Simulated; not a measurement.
## Relaxing NiW15S32

All numbers below come from an electronic-structure code, DFT PBE, scalar-relativistic, plane waves, PAW. Run with 420 eV cutoff, 2×2×2 k-mesh, shifted by half a step, Gaussian smearing of 0.01 eV, collinear spin.

What was changed: Ni on a W site (Wyckoff letter a), charge -1, atoms relaxed at the host's cell.

Spin-orbit coupling is left out, which matters for the bands and energies of heavy elements.

In a supercell of 48 atoms the defect feels its periodic images.

Command:

```bash
dft run input.yaml --threads 4 --pin off --max-ram 10240MiB --backend cpu --events-out ev --progress --plain --runs-dir out
```

Input:

```yaml
crystal:
  lattice:
    - [0.0, 7.3617871071, -7.4744493696]
    - [6.375494652, -3.6808935536, -7.4744493696]
    - [-6.375494652, -3.6808935536, -7.4744493696]
  atoms:
    - { symbol: Ni, position: [0.9993162593, 0.2493162593, 0.7493162593], spin: 2.0 }
    - { symbol: W, position: [0.252245371, 0.9979232969, 0.7478006904] }
    - { symbol: W, position: [0.4993173329, 0.7493173329, 0.7493370382] }
    - { symbol: W, position: [0.9978006904, 0.502245371, 0.4979232969] }
    - { symbol: W, position: [0.7479232969, 0.502245371, 0.7478006904] }
    - { symbol: W, position: [0.252245371, 0.2478006904, 0.4979232969] }
    - { symbol: W, position: [0.50019621, 0.9988973516, 0.4988973516] }
    - { symbol: W, position: [0.9993370382, 0.7493173329, 0.2493173329] }
    - { symbol: W, position: [0.7488973516, 0.75019621, 0.4988973516] }
    - { symbol: W, position: [0.2490729203, 0.4990729203, 0.2497999605] }
    - { symbol: W, position: [0.4993173329, 0.2493370382, 0.2493173329] }
    - { symbol: W, position: [0.9978006904, 0.9979232969, 1.002245371] }
    - { symbol: W, position: [0.7488973516, 0.9988973516, 0.25019621] }
    - { symbol: W, position: [0.2490729203, 0.7497999605, 0.9990729203] }
    - { symbol: W, position: [0.4997999605, 0.4990729203, 0.9990729203] }
    - { symbol: W, position: [0.7479232969, 0.2478006904, 1.002245371] }
    - { symbol: S, position: [0.5956345892, 0.8456345892, 0.3456345892] }
    - { symbol: S, position: [0.8449148936, 0.5971970591, 0.3449254877] }
    - { symbol: S, position: [0.0955511227, 0.3455511227, 0.3473852405] }
    - { symbol: S, position: [0.5949254877, 0.0949148936, 0.0971970591] }
    - { symbol: S, position: [0.3471970591, 0.0949148936, 0.3449254877] }
    - { symbol: S, position: [0.8449148936, 0.8449254877, 0.0971970591] }
    - { symbol: S, position: [0.0961004946, 0.595834021, 0.095834021] }
    - { symbol: S, position: [0.5973852405, 0.3455511227, 0.8455511227] }
    - { symbol: S, position: [0.345834021, 0.3461004946, 0.095834021] }
    - { symbol: S, position: [0.8461607044, 0.0961607044, 0.8493150993] }
    - { symbol: S, position: [0.0955511227, 0.8473852405, 0.8455511227] }
    - { symbol: S, position: [0.5949254877, 0.5971970591, 0.5949148936] }
    - { symbol: S, position: [0.345834021, 0.595834021, 0.8461004946] }
    - { symbol: S, position: [0.8461607044, 0.3493150993, 0.5961607044] }
    - { symbol: S, position: [0.0993150993, 0.0961607044, 0.5961607044] }
    - { symbol: S, position: [0.3471970591, 0.8449254877, 0.5949148936] }
    - { symbol: S, position: [0.7363624862, 0.9863624862, 0.4863624862] }
    - { symbol: S, position: [0.9855382233, 0.7378232108, 0.4855499056] }
    - { symbol: S, position: [0.2351949929, 0.4851949929, 0.4870413658] }
    - { symbol: S, position: [0.7355499056, 0.2355382233, 0.2378232108] }
    - { symbol: S, position: [0.4878232108, 0.2355382233, 0.4855499056] }
    - { symbol: S, position: [0.9855382233, 0.9855499056, 0.2378232108] }
    - { symbol: S, position: [0.2362160397, 0.7359567944, 0.2359567944] }
    - { symbol: S, position: [0.7370413658, 0.4851949929, 0.9851949929] }
    - { symbol: S, position: [0.4859567944, 0.4862160397, 0.2359567944] }
    - { symbol: S, position: [0.9837113449, 0.2337113449, 0.9868657699] }
    - { symbol: S, position: [0.2351949929, 0.9870413658, 0.9851949929] }
    - { symbol: S, position: [0.7355499056, 0.7378232108, 0.7355382233] }
    - { symbol: S, position: [0.4859567944, 0.7359567944, 0.9862160397] }
    - { symbol: S, position: [0.9837113449, 0.4868657699, 0.7337113449] }
    - { symbol: S, position: [0.2368657699, 0.2337113449, 0.7337113449] }
    - { symbol: S, position: [0.4878232108, 0.9855499056, 0.7355382233] }
  host:
    lattice:
      - [1.593873663, 0.9202233884, 7.4744493696]
      - [-1.593873663, 0.9202233884, 7.4744493696]
      - [0.0, -1.8404467768, 7.4744493696]
    atoms:
      - { symbol: W, position: [0.0006774491, 0.0006774491, 0.0006774491] }
      - { symbol: S, position: [0.4040742703, 0.4040742703, 0.4040742703] }
      - { symbol: S, position: [0.2639482806, 0.2639482806, 0.2639482806] }
total_charge: -1
basis:
  ecutwfc: 420
  xc_grid: 2
kpoints:
  mp_grid: { grid: [2, 2, 2], shift: [0.5, 0.5, 0.5] }
hamiltonian:
  xc: pbe
scf:
  occupations: { method: gaussian, width: 0.01 }
output:
  forces: true
  stress: false
  eigenvalues: true
  populations: true
  charged_corrections:
    defect_position: [0.99932255, 0.24932255, 0.74932255]
    epsilon: [[11.5894, 0.0, 0.0], [0.0, 11.5894, 0.0], [0.0, 0.0, 3.2073]]
  write_density: true
  write_potential: true
  elf: true
  volumetric_format: npy
magnetization:
  spin_polarized: true
relax:
  adjacent_minimum: "off"
  f_tol: 0.025
  max_steps: 45
```

F is the free energy.

Steps:

| step | F − F(1) (eV) | largest force component (eV/Å) |
| --- | --- | --- |
| 1 | 0.0000 | 0.273 |
| 2 | -0.0166 | 0.120 |
| 3 | -0.0212 | 0.016 |
| 4 | -0.0212 | 0.016 |

Relaxed structure:

```
CELL_PARAMETERS angstrom
0.00000 7.36179 -7.47445
6.37549 -3.68089 -7.47445
-6.37549 -3.68089 -7.47445
ATOMIC_POSITIONS crystal
Ni 0.99931 0.24931 0.74931
W 0.25225 0.99723 0.74847
W 0.49960 0.74960 0.74878
W 0.99847 0.50225 0.49723
W 0.74723 0.50225 0.74847
W 0.25225 0.24847 0.49723
W 0.49964 0.99917 0.49917
W 0.99878 0.74960 0.24960
W 0.74917 0.74964 0.49917
W 0.24921 0.49921 0.24955
W 0.49960 0.24878 0.24960
W 0.99847 0.99723 0.00225
W 0.74917 0.99917 0.24964
W 0.24921 0.74955 0.99921
W 0.49955 0.49921 0.99921
W 0.74723 0.24847 0.00225
S 0.59592 0.84592 0.34592
S 0.84491 0.59670 0.34506
S 0.09587 0.34587 0.34689
S 0.59506 0.09491 0.09670
S 0.34670 0.09491 0.34506
S 0.84491 0.84506 0.09670
S 0.09603 0.59592 0.09592
S 0.59689 0.34587 0.84587
S 0.34592 0.34603 0.09592
S 0.84711 0.09711 0.84751
S 0.09587 0.84689 0.84587
S 0.59506 0.59670 0.59491
S 0.34592 0.59592 0.84603
S 0.84711 0.34751 0.59711
S 0.09751 0.09711 0.59711
S 0.34670 0.84506 0.59491
S 0.73608 0.98608 0.48608
S 0.98577 0.73756 0.48594
S 0.23541 0.48541 0.48647
S 0.73594 0.23577 0.23756
S 0.48756 0.23577 0.48594
S 0.98577 0.98594 0.23756
S 0.23608 0.73599 0.23599
S 0.73647 0.48541 0.98541
S 0.48599 0.48608 0.23599
S 0.98460 0.23460 0.98498
S 0.23541 0.98647 0.98541
S 0.73594 0.73756 0.73577
S 0.48599 0.73599 0.98608
S 0.98460 0.48498 0.73460
S 0.23498 0.23460 0.73460
S 0.48756 0.98594 0.73577
```

The run converged. It took 2.9 min on 4 threads of Intel(R) Xeon(R) Platinum 8488C (Sapphire Rapids), with other jobs on the host, peak memory 5 GiB.